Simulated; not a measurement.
A 4-atom cell of AgAsSe2 started from a crystallographic database, relaxed with r2SCAN, was run under altered settings. All numbers are computed, without spin polarisation but where a row says otherwise.

```
CELL_PARAMETERS angstrom
1.94737 1.12431 6.52983
-1.94737 1.12431 6.52983
0.00000 -2.24863 6.52983
ATOMIC_POSITIONS crystal
Ag 0.50000 0.50000 0.50000
As 0.00000 0.00000 0.00000
Se 0.25449 0.25449 0.25449
Se 0.74551 0.74551 0.74551
```

The base run's other keys:
```yaml
kpoints:
  mp_grid: { grid: [4, 4, 4] }
hamiltonian:
  xc: hse06
scf:
  occupations: { method: fermi_dirac, width: 0.02 }
  n_extra_bands: 5
```

It takes 27 iterations with 1725 plane waves at 420 eV and 13 k points, and leaves a mean stress of -0.46 GPa. The gap over this mesh is 0.432 eV.

Outcomes, with energy and stress as changes against the base:
```tsv
setting	outcome	ΔF (meV/atom)	Δ mean stress (GPa)	gap on the mesh (eV)	iterations
PBE hybrid, exx coeff 1.0, omega 0.2078 1/Å	converged	–	-4.3	2.623	47
PBE hybrid, exx coeff 0.05, unscreened	converged	–	+1.5	0.095	28
basis.xc_grid: 3	converged	0.0	0.0	0.432	27
basis.ecutwfc: 600	converged	-2.0	0.0	0.432	25
```
A dash marks a value that wasn't obtained or can't be compared. Stress is positive in compression.

- PBE hybrid, exx coeff 1.0, omega 0.2078 1/Å. That is 100 % exact exchange, screened with ω = 0.2078 1/Å, against HSE06's 25 % screened at 0.208 1/Å. The mean stress moves by -4.3 GPa and the gap on the mesh by +2.191 eV (to 2.623). Totals of different functionals aren't comparable.
- PBE hybrid, exx coeff 0.05, unscreened. That is 5 % exact exchange, at all ranges, against HSE06's 25 % screened at 0.208 1/Å. The mean stress moves by +1.5 GPa and the gap on the mesh by -0.337 eV (to 0.095). Totals of different functionals aren't comparable.
- basis.ecutwfc: 600. 2865 plane waves in place of 1725. The free energy moves by -2.0 meV an atom, the mean stress by 0.0 GPa and the gap on the mesh by 0.000 eV (to 0.432). The base cutoff was converged to that degree.

Within 1 meV an atom, 0.1 GPa and 0.005 eV of the base stay: basis.xc_grid: 3.

Spin-orbit coupling is left out.

The program warns that its thresholds are loose for a hybrid's stress.

Gaps or overlaps of about a tenth of an eV are at the limit of these meshes: between the points read a gap can be smaller or closed.

Run times: 5 timed runs behind this (inputs of 4 atoms) took 31 to 60 s of wall time each (median 42 s), on 4 threads (processor not recorded). Of these: HSE06 single point, 34 s. Launch command: `dft run input.yaml --threads 4 --pin off --max-ram 3686MiB --backend cpu --events-out ev --progress --plain --runs-dir out`. The program was a development build.
